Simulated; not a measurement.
A relaxation computed with an electronic-structure code, from input to last step.

```yaml
crystal:
  lattice:
    - [2.8105916767, 0.0, 0.0]
    - [-1.4052958384, 2.4340437917, 0.0]
    - [0.0, 0.0, 4.4267505544]
  atoms:
    - { symbol: Ru, position: [0.3333333333, 0.6666666667, 0.25] }
    - { symbol: Ru, position: [0.6666666667, 0.3333333333, 0.75] }
basis:
  ecutwfc: 420
kpoints:
  mp_grid: { grid: [18, 18, 10] }
hamiltonian:
  xc: pbe
scf:
  occupations: { method: gaussian, width: 0.1 }
output:
  forces: true
  stress: true
  eigenvalues: true
relax:
  adjacent_minimum: "off"
  f_tol: 0.01
  max_steps: 30
  cell: { stress_tol: 0.1, fix: [volume] }
```

```bash
dft run input.yaml --threads 1 --pin off --max-ram 2560MiB --backend cpu --events-out ev --progress --plain --runs-dir out
```

The calculation used DFT PBE, scalar-relativistic, plane waves, PAW.

The volume is held at 1.1 times that of the relaxed cell.

Of 4 frames 3 are shown, positions in Å and forces in eV/Å; the SCF threshold varies from step to step. Steps run on the plane waves of an earlier cell, with a Pulay correction in the pressure. The basis is chosen afresh for the last frame, the zero of the energies, and at times for earlier ones too; energy and pressure step there, also at an unchanged geometry.

```xyz
2
Lattice="2.8106 0.0000 0.0000 -1.4053 2.4340 0.0000 0.0000 0.0000 4.4268" Properties=species:S:1:pos:R:3:forces:R:3 pbc="T T T" step=1 free_energy_over_end_meV_per_atom=0.04 pressure_GPa=-23.52
Ru    0.0000    1.6227    1.1067    0.0000    0.0000    0.0000
Ru    1.4053    0.8113    3.3201    0.0000    0.0000    0.0000
2
Lattice="2.8140 0.0000 0.0000 -1.4070 2.4370 0.0000 0.0000 0.0000 4.4159" Properties=species:S:1:pos:R:3:forces:R:3 pbc="T T T" step=2 free_energy_over_end_meV_per_atom=0.02 pressure_GPa=-23.47
Ru    0.0000    1.6247    1.1040    0.0000    0.0000    0.0000
Ru    1.4070    0.8123    3.3119    0.0000    0.0000    0.0000
2
Lattice="2.8126 0.0000 0.0000 -1.4063 2.4358 0.0000 0.0000 0.0000 4.4203" Properties=species:S:1:pos:R:3:forces:R:3 pbc="T T T" step=4 free_energy_over_end_meV_per_atom=0.00 pressure_GPa=-23.49
Ru    0.0000    1.6239    1.1051    0.0000    0.0000    0.0000
Ru    1.4063    0.8119    3.3153    0.0000    0.0000    0.0000
```

The run took 28 s on 1 thread of Intel(R) Xeon(R) Platinum 8259CL CPU @ 2.50GHz (Skylake/Cascade Lake) (shared host), peak memory 0.47 GiB.